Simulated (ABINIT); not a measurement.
The system is CrB2.

```
CELL_PARAMETERS angstrom
2.97000 0.00000 0.00000
-1.48500 2.57210 0.00000
0.00000 0.00000 3.07000
ATOMIC_POSITIONS crystal
Cr 0.00000 0.00000 0.00000
B 0.66667 0.33333 0.50000
B 0.33333 0.66667 0.50000
```

- Program: ABINIT 10.8.3 (patched build)
- Task: relaxation of cell and atoms
- Functional: PBE
- Dispersion: D3
- Potentials or basis: JTH PAW PBE v2.0
- Cutoff: 626 eV
- k mesh: 6 × 6 × 5
- Occupations: fermi-dirac, width 0.05 eV
- Spin: collinear spin, ferromagnetic start
- Starting moments: [3.0, 0.0, 0.0] μB

At the start: pressure -10.5 GPa; volume 7.82 Å³/atom.

Question: How do energy, volume and symmetry change on relaxing?

Answer: Over 6 steps the energy falls by 11.2 meV/atom and the volume is 7.50 Å³/atom (-4.1 %); space group P6/mmm (No. 191, to 0.05 Å); moment 1.27 μB per cell.

The path:
```csv
step,energy change (eV),largest force (eV/Å),pressure (GPa),volume (Å³)
1,0.0000,0.0000,-10.54,23.45
2,-0.0310,0.0000,-2.26,22.70
3,-0.0333,0.0000,0.20,22.49
4,-0.0336,0.0000,0.26,22.48
5,-0.0337,0.0000,0.04,22.49
6,-0.0337,0.0000,0.00,22.50
```

Final structure:
```yaml
crystal:
  lattice:
    - [2.93962, 0.00000, 0.00000]
    - [-1.46981, 2.54578, 0.00000]
    - [0.00000, 0.00000, 3.00599]
  atoms:
    - { symbol: Cr, position: [0.00000, 0.00000, 0.00000] }
    - { symbol: B, position: [0.66667, 0.33333, 0.50000] }
    - { symbol: B, position: [0.33333, 0.66667, 0.50000] }
```

Caveat: the k mesh is coarse (spacing up to 0.41 Å⁻¹), so the values aren't converged; a cell with one magnetic atom can't hold antiferromagnetic order, which such compounds often take; pairwise dispersion overbinds metals, which lowers pressure and volume; the atomic spheres overlap.

Timing: a run of the PBE+D3 cell relaxation behind this (3 atoms in its input) needed 2.7 min on one thread of Arm Neoverse V2. Command: `abinit run.abi > log 2>&1`. The host was shared, so the time is rough.
